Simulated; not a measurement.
# Elastic constants of MnV at 2 GPa (stress–strain coefficients): input and output

These are results of DFT PBEsol, scalar-relativistic, plane waves, PAW, not measurements.

Launched with:
```bash
dft run input.yaml --threads 1 --pin off --max-ram 3072MiB --backend cpu --events-out ev --progress --plain --runs-dir out
```

Input (bare energies are in eV):
```yaml
crystal:
  lattice:
    - [2.830889726, 0.0, 0.0]
    - [0.0, 2.830889726, 0.0]
    - [0.0, 0.0, 2.830889726]
  atoms:
    - { symbol: Mn, position: [0.0, 0.0, 0.0] }
    - { symbol: V, position: [0.5, 0.5, 0.5] }
basis:
  ecutwfc: 420
kpoints:
  mp_grid: { grid: [14, 14, 14] }
hamiltonian:
  xc: pbesol
scf:
  occupations: { method: fermi_dirac, width: 0.15 }
output:
  forces: true
  stress: true
  eigenvalues: true
elastic:
  mode: relaxed_ion
  amplitude: 0.005
```

From the output:
```
--- Elastic constants: 2 strain directions × 4 members + reference (group order 48) ---
  dense FFT box of the reference and of every strained cell: 20×20×20
  strains applied: 11, 23; error gains: componentwise 1.00 (the most a stress slope's error grows in a printed constant), spectral 1.73 (1 for all six strains in a standard setting)
  C = ∂σ_k/∂η_j (tension-positive GPa; Voigt order 11 22 33 23 13 12):
       525.329    143.537    143.537     -0.000     -0.000     -0.000
       143.537    525.329    143.537     -0.000     -0.000     -0.000
       143.537    143.537    525.329     -0.000     -0.000     -0.000
        -0.000      0.000      0.000     95.659      0.000      0.000
         0.000      0.000     -0.000      0.000     95.659     -0.000
        -0.000     -0.000      0.000      0.000     -0.000     95.659
  reference stress σ⁰ (GPa):     -2.002     -2.002     -2.002     -0.000     -0.000     -0.000
  C* (energy form; C + prestress term) asymmetry max|C*_kj − C*_jk| = 2.842e-14 GPa — a small one proves nothing (zero by symmetry where the batch's group is 432, −43m or m−3m); a large one is finite-difference/SCF noise where every solve ...
  moduli (Voigt/Reuss/Hill, GPa): K = 270.80/270.80/270.80   G = 133.75/119.51/126.63   E = 328.66   ν = 0.298
  mechanically stable: yes (min eigenvalue of sym C = 95.66 GPa)
  strain η (Voigt 11):  stress-route row diagonal C_11 = 525.33 GPa, energy-path curvature d²(F+E_count+ΔE)/dδ²/Ω₀ = 525.19 GPa
    cells at ±δ against ±2δ: C31 143.58 and 143.72 GPa, apart by 0.03 % of the column's largest entry
         δ    σ_11 (GPa) F (eV) n_scf n_hpsi n_pw
    -1.000e-2      -7.4386       -6754.7120105       9  103419    461   relax 0 steps, max|allowed force component| 3.35e-30 eV/Å
    -5.000e-3      -4.6743       -6754.7162919       4   79507    461   relax 0 steps, max|allowed force component| 2.33e-28 eV/Å
     5.000e-3       0.5790       -6754.7191425       5   92819    466   relax 0 steps, max|allowed force component| 2.28e-28 eV/Å
     1.000e-2       3.0676       -6754.7178462       8   96251    466   relax 0 steps, max|allowed force component| 2.68e-29 eV/Å
  strain η (Voigt 23):  stress-route row diagonal C_44 = 95.66 GPa, energy-path curvature d²(F+E_count+ΔE)/dδ²/Ω₀ = 96.62 GPa
    cells at ±δ against ±2δ: C44 95.66 and 95.66 GPa, apart by 0.00 % of the column's largest entry
         δ    σ_23 (GPa) F (eV) n_scf n_hpsi n_pw
    -1.000e-2      -0.9566       -6754.7179635       8  158596    461   relax 0 steps, max|allowed force component| 1.58e-30 eV/Å
    -5.000e-3      -0.4783       -6754.7184753       4  122509    466   relax 0 steps, max|allowed force component| 4.67e-29 eV/Å
     5.000e-3       0.4783       -6754.7184753       4  122850    466   relax 0 steps, max|allowed force component| 1.29e-28 eV/Å
     1.000e-2       0.9566       -6754.7179635       7  125439    461   relax 0 steps, max|allowed force component| 2.37e-29 eV/Å
```

The run took 76 s on 1 thread of Arm Neoverse V1 (shared host), peak memory 0.48 GiB.

In a metal, frequencies and elastic constants depend on the k mesh and the smearing, soft modes and shear constants most. Spin polarisation was left out, and a magnetic state may lie lower.